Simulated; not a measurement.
**Replacing Mg by Sr in MgTl**

```xyz
2
Lattice="3.5954 0.0000 0.0000 0.0000 3.5954 0.0000 0.0000 0.0000 3.6535" Properties=species:S:1:pos:R:3 pbc="T T T"
Mg    0.0000    0.0000    0.0000
Tl    1.7977    1.7977    1.8268
```

Method: PBEsol, PAW datasets, plane waves to 420 eV, 9×9×9 Γ-centred mesh, fermi-dirac occupations of width 0.054 eV. Spin: none. Single points at fixed atoms.

Now every Mg is replaced by Sr on the same fractional sites, and the cell goes from 23.61 to 33.22 Å³ an atom (a = 4.050 Å, b = 4.050 Å, c = 4.050 Å, α = 90.00°, β = 90.00°, γ = 90.00°; 8×8×8 Γ-centred mesh, fermi-dirac occupations of width 0.129 eV).

Q: What changes?

A: The runs give:

```
                  quantity    MgTl    SrTl
            pressure (GPa)     0.0    -0.6
formation energy (eV/atom)  -0.089  -0.474
```

Mean Bader charges in e: Mg +1.32 becomes Sr +1.19; Tl -1.32 → -1.19. Sr is less electronegative than Mg (Pauling 0.95 against 1.31), in the same group; its site ends 0.13 e more negative, which electronegativity alone doesn't explain; the Tl atoms balance it. Neither shows a clear gap on its mesh. At these unrelaxed cells the formation energy of SrTl is the lower, by 0.39 eV an atom.

Origins: MgTl, a known structure type with other elements put in, at an estimated volume; SrTl, a database entry at a slightly scaled volume. An invented cell need not be a known compound.

Caveats: atoms and cells are not relaxed; pressure is positive in compression; a dash marks a value that doesn't apply or isn't given.

Cost: of two timed runs behind this (inputs of 2 atoms), the shorter took 8.4 s of wall time and the longer 8.5 s, on one thread (processor not recorded). The program was a development build.
